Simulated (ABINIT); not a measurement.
Crystal: ScAl.

```
Sc Al
1.0
     3.37035    0.00000    0.00000
     0.00000    3.37035    0.00000
     0.00000    0.00000    3.37035
Sc Al
1 1
Direct
  0.50000 0.50000 0.50000
  0.00000 0.00000 0.00000
```

The cell comes from a database or a generator and needn't be the stable form of this composition.

* Program: ABINIT 10.8.3 (patched build)
* Task: single point
* Functional: PBE
* Potentials or basis: JTH PAW PBE v2.0
* Cutoff: 408 eV
* k mesh: 8 × 8 × 8
* Occupations: fermi-dirac, width 0.05 eV
* Spin: no spin polarisation

On this cell: pressure 0.5 GPa; largest force zero by symmetry; band gap on the k mesh none (metal or under the smearing width).

The same run follows on a disturbed copy (atoms moved at random, drawn with an rms of 0.05 Å):

```
Sc Al
1.0
     3.37035    0.00000    0.00000
     0.00000    3.37035    0.00000
     0.00000    0.00000    3.37035
Sc Al
1 1
Direct
  0.51060 0.50626 0.49755
  0.02527 0.99959 0.98962
```

What does the disturbed cell give?

The energy (extrapolated to zero smearing) moves by +4.5 meV/atom; pressure 0.6 GPa; largest force 0.300 eV/Å; band gap on the k mesh none (metal or under the smearing width).

Forces in eV/Å, atoms in the order of the input:
```
Sc   0.245 -0.112 -0.133
Al  -0.245  0.112  0.133
```

Stress tensor (GPa, compression positive):
```
 0.54 -0.06 -0.07
-0.06  0.57  0.03
-0.07  0.03  0.57
```

Timing: of two timed runs behind this (PBE single point; inputs of 2 atoms), the shorter took 7.8 s of wall time and the longer 42 s, on one thread of Arm Neoverse V2. Launch command: `abinit run.abi > log 2>&1`. The hosts were shared, so the times are rough.
